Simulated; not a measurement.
**Calculated ³⁹K nuclear quadrupole resonance for K2CaC2O6**

Cell: a structure deposited in the COD, ions relaxed with PBE at fixed cell.

Space group R-3m:H (No. 166); a = 5.3822, c = 18.1560 Å, γ = 120.00°.

```csv
site,Wyckoff,site symmetry,x,y,z
K,6c,3m,0.0000,0.0000,0.2094
Ca,3a,-3m,0.0000,0.0000,0.0000
C,6c,3m,0.0000,0.0000,0.5879
O,18h,.m,0.1390,0.8610,0.5873
```

One atom of each set is listed; the run and its k-mesh use a cell of 11 atoms with edges of 6.80, 6.80, 6.80 Å.

Level of theory: DFT, PBE, plane waves and PAW, scalar-relativistic, 420 eV cutoff, Γ-centred 5×5×5 k-points, Fermi–Dirac smearing 0.02 eV.

³⁹K: I = 3/2, Q = 60.30 mb (year-2017 value). Static lattice, zero field.

Question: Predict the zero-field ³⁹K lines of each site.

Answer: For I = 3/2 there is one line, ν = (|C_Q|/2)(1 + η²/3)^½.

```
site  atoms  V_zz (10²¹ V/m²)  C_Q (MHz)     η  line frequencies (MHz)
   K      2              2.20       3.21  0.00                    1.60
```

Question: And for ⁴¹K (I = 3/2, Q = 73.40 mb) on K?

Answer: C_Q scales with Q to 3.91 MHz, with lines at 1.95 MHz.

An axis of threefold or higher order runs through K, so V_zz lies along it and η is zero.

The run behind this (11 atoms in its input) took 36 s on one thread of Arm Neoverse V1. Launch command: `dft run input.yaml --threads 1 --pin off --max-ram 2560MiB --backend cpu --events-out ev --progress --plain --runs-dir out`. The host was shared with other jobs. The program was a development build.
